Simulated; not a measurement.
A plane-wave DFT run (scalar-relativistic PAW potentials unless the input names others): input and command.

```yaml
crystal:
  lattice:
    - [-4.955066054, 4.316577989, 2.5804183095]
    - [4.955066054, -4.316577989, 2.5804183095]
    - [4.955066054, 4.316577989, -2.5804183095]
  atoms:
    - { symbol: Si, position: [0.8500618289, 0.592368792, 0.4417377008] }
    - { symbol: Si, position: [0.1506310912, 0.4083241281, 0.5582622992] }
    - { symbol: Si, position: [0.8500618289, 0.9083241281, 0.7576930369] }
    - { symbol: Si, position: [0.1506310912, 0.092368792, 0.2423069631] }
    - { symbol: O, position: [0.9267102504, 0.7697968683, 0.2731946246] }
    - { symbol: O, position: [0.0592156538, 0.0592156538, 0.0] }
    - { symbol: O, position: [0.4966022437, 0.2697968683, 0.3430866179] }
    - { symbol: O, position: [0.4966022437, 0.6535156257, 0.7268053754] }
    - { symbol: O, position: [0.1217836508, 0.272197912, 0.3495857389] }
    - { symbol: O, position: [0.9226121731, 0.772197912, 0.6504142611] }
    - { symbol: O, position: [0.0592156538, 0.5592156538, 0.5] }
    - { symbol: O, position: [0.9267102504, 0.1535156257, 0.6569133821] }
basis:
  ecutwfc: 420
kpoints:
  mp_grid: { grid: [3, 3, 3] }
hamiltonian:
  xc: pbe
scf:
  occupations: { method: gaussian, width: 0.02 }
output:
  forces: true
  eigenvalues: true
  stress: true
```

```bash
dft run input.yaml --threads 2 --pin off --max-ram 5120MiB --backend cpu --events-out ev --progress --plain --runs-dir out
```

Abridged log:
```
Pseudopotentials: kind: paw
Pseudopotential: Si, paw, valence charge 4, recommended cutoff 420 eV (normal)
Pseudopotential: O, paw, valence charge 6, recommended cutoff 420 eV (normal)
Functional definition: PBE
Crystal: 12 atoms, lattice volume = 220.770 Å³
Basis set: ecut = 420 eV, 4315 PW (Γ), exchange–correlation on 96×96×96 points (8 copies of the dense FFT grid, shifted against one another)
Bands: 44, of which v1, the nominal top of the filled ones, is band 32 counted from 1 (31 counted from 0)
Symmetry: 4 space group operations
Space group: Ima2 (ITA 46), of the structure as read, at distance tolerance 6.0e-5 Å
k-points: 8 of 27 (time reversal used)
Initial density: superposition of atomic densities (neutral atoms: chi_scale 0, normalization atom), corrected by the library's trained network
Initial wavefunctions: pseudopotential atomic-orbital guess
Functional: x = pbe(κ = 0.804, μ = 0.21951497), c = pbe(β = 0.06672455)
SCF iter   1: F=—  HF=-7096.321729 eV  |F-HF|=—  |Δ(HF+E_count)|=         —  Δρ=1.42e-3  dr2=4.72e-3  ethr=1.77e-3  ⟨swp⟩=8.0  Hψ=1890  notcnv=0  defer=8
SCF iter   2: F=—  HF=-7096.324984 eV  |F-HF|=—  |Δ(HF+E_count)|=   3.26e-3  Δρ=6.22e-4  dr2=6.86e-4  ethr=7.38e-6  ⟨swp⟩=3.6  Hψ=728  notcnv=0  defer=47
SCF iter   3: F=—  HF=-7096.326435 eV  |F-HF|=—  |Δ(HF+E_count)|=   1.45e-3  Δρ=2.59e-4  dr2=1.68e-4  ethr=1.07e-6  ⟨swp⟩=3.1  Hψ=584  notcnv=0  defer=23
automatic band count: iteration 3 solves 41 bands in place of 44: the levels show a gap, and the empty bands left out lie too high to hold charge; the band table lists the bands solved (type scf.n_extra_bands for more)
SCF iter   4: F=—  HF=-7096.326537 eV  |F-HF|=—  |Δ(HF+E_count)|=   1.02e-4  Δρ=6.61e-5  dr2=8.02e-6  ethr=2.62e-7  ⟨swp⟩=2.0  Hψ=526  notcnv=0  defer=23
SCF iter   5: F=—  HF=-7096.326198 eV  |F-HF|=—  |Δ(HF+E_count)|=   3.39e-4  Δρ=3.10e-5  dr2=1.31e-6  ethr=1.25e-8  ⟨swp⟩=2.0  Hψ=536  notcnv=0  defer=23
SCF iter   6: F=-7096.326198 eV  HF=-7096.326198 eV  |F-HF|=1.50e-8  |Δ(HF+E_count)|=   5.83e-8  Δρ=6.67e-6  dr2=6.87e-8  ethr=1.56e-10  ⟨swp⟩=10.6  Hψ=1757  notcnv=0
SCF 1 converged in 6 iterations: F = -7096.326198 eV  dr2 = 6.87e-8
SCF converged after 6 iterations
Free energy (F): -7096.326198 eV
Harris-Foulkes:  -7096.326198 eV  (|F-HF|=1.50e-8)
Internal energy: -7096.326198 eV  (E = F + TS)
E sigma→0 (E₀):  -7096.326198 eV
Fermi energy:    2.125949 eV
--- Forces (eV/Å), atoms counted from 1 ---
  atom   1  Si    -0.00028955     0.00037474    -0.00054185
  atom   2  Si     0.00028955    -0.00037474    -0.00054185
  atom   3  Si     0.00028955     0.00037474    -0.00054185
  atom   4  Si    -0.00028955    -0.00037474    -0.00054185
  atom   5  O      0.00031709    -0.00031541     0.00087156
  atom   6  O      0.00000000     0.00000000    -0.00018773
  atom   7  O      0.00031709     0.00031541     0.00087156
  atom   8  O     -0.00031709     0.00031541     0.00087156
  atom   9  O      0.00000000     0.00086411    -0.00046507
  atom  10  O      0.00000000    -0.00086411    -0.00046507
  atom  11  O      0.00000000     0.00000000    -0.00018773
  atom  12  O     -0.00031709    -0.00031541     0.00087156
--- Stress (GPa, compression-positive) ---
        0.001942       0.000000       0.000000
        0.000000       0.015465       0.000000
        0.000000       0.000000       0.022584
  P = ⅓ Tr σ = 0.0133 GPa (0.133 kbar)
```

Apart from outputs, empty bands and the relaxation, which only the reference makes, the input differs from a reference run on usual settings in kpoints.mp_grid.grid: [6, 6, 6] → [3, 3, 3]. The reference, at the same geometry, ended its own course with pressure 0.01 GPa, largest force 0.001 eV/Å, gap on the mesh 5.62 eV. This run converged in 6 SCF iterations with an energy at zero smearing 0.01 meV/atom above the reference's, pressure 0.01 GPa, largest force 0.001 eV/Å, gap on the mesh 5.62 eV. Its k mesh is looser than usual, yet energy, pressure and forces hardly moved.

It took 3.5 s on 2 threads of Arm Neoverse V2, on a shared host, peak memory 0.42 GiB.